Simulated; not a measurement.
# Ca3WO6, one structure, two calculations

Cell: a structure deposited in the COD whose atoms were relaxed with PBE, the cell held.

Space group P2_1/c (No. 14); a = 5.5518, b = 5.8100, c = 9.7278 Å, β = 124.61°.

```csv
site,Wyckoff,site symmetry,x,y,z
Ca1,4e,1,0.2276,0.4424,0.7435
Ca5,2c,-1,0.0000,0.5000,0.0000
W,2b,-1,0.5000,0.0000,0.0000
O9,4e,1,0.2607,0.7234,0.9276
O13,4e,1,0.1643,0.1761,0.9483
O17,4e,1,0.3919,0.0545,0.7748
```

One atom of each set is listed.

First run. Computed with an electronic-structure code: DFT, PBE, plane waves and PAW, scalar-relativistic, 420 eV cutoff, Γ-centred 5×4×3 k-points, Fermi–Dirac smearing 0.02 eV.

```
site  V_zz (10²¹ V/m²)     η
 Ca1             -2.77  0.72
 Ca5             -1.63  0.70
   W             -5.35  0.75
  O9             -1.55  0.19
 O13              1.14  0.80
 O17              1.01  0.89
```

Second run. The same atoms and settings, except that the functional is r2SCAN and the cutoff is 500 eV.

**Question.** Given the first result, estimate the second.

**Answer.** 

```json
{"site": "Ca1", "V_zz": "-2.84", "η": "0.72", "change of V_zz": "-0.07"}
{"site": "Ca5", "V_zz": "-1.65", "η": "0.68", "change of V_zz": "-0.02"}
{"site": "W", "V_zz": "-5.46", "η": "0.77", "change of V_zz": "-0.11"}
{"site": "O9", "V_zz": "-1.67", "η": "0.32", "change of V_zz": "-0.12"}
{"site": "O13", "V_zz": "-1.23", "η": "0.79", "change of V_zz": "–"}
{"site": "O17", "V_zz": "1.24", "η": "0.57", "change of V_zz": "+0.23"}
```

The largest change of V_zz along a kept axis is on O17, from 1.01 to 1.24. In per cent, |V_zz| changes by +1 to +3 on Ca, +2 on W, +8 to +23 on O (all sites that start above 0.5, bar those whose gradient vanishes or changes sign or whose main axis turns by over 40°). Where |V_zz| stays above 0.1 and the axes keep their order, η moves most on O17, from 0.89 to 0.57. On O13 the largest principal value lies along another axis in the second run, so the two V_zz can't be compared directly.

Without spin–orbit coupling the gradients at and beside W can be off by some per cent, at some sites by more.
For the second run: The largest force is 0.3 eV/Å, so the atoms aren't at the calculated equilibrium and relaxing them would move these values.

Time and hardware: of two timed runs behind this (inputs of 20 atoms), the shorter took 92 s of wall time and the longer 96 s, on one thread of Intel Xeon 6975P-C (Granite Rapids). Launch command: `dft run input.yaml --threads 1 --pin off --max-ram 3072MiB --backend cpu --events-out ev --progress --plain --runs-dir out`. The hosts were shared, so the times are rough. The program was a development build.
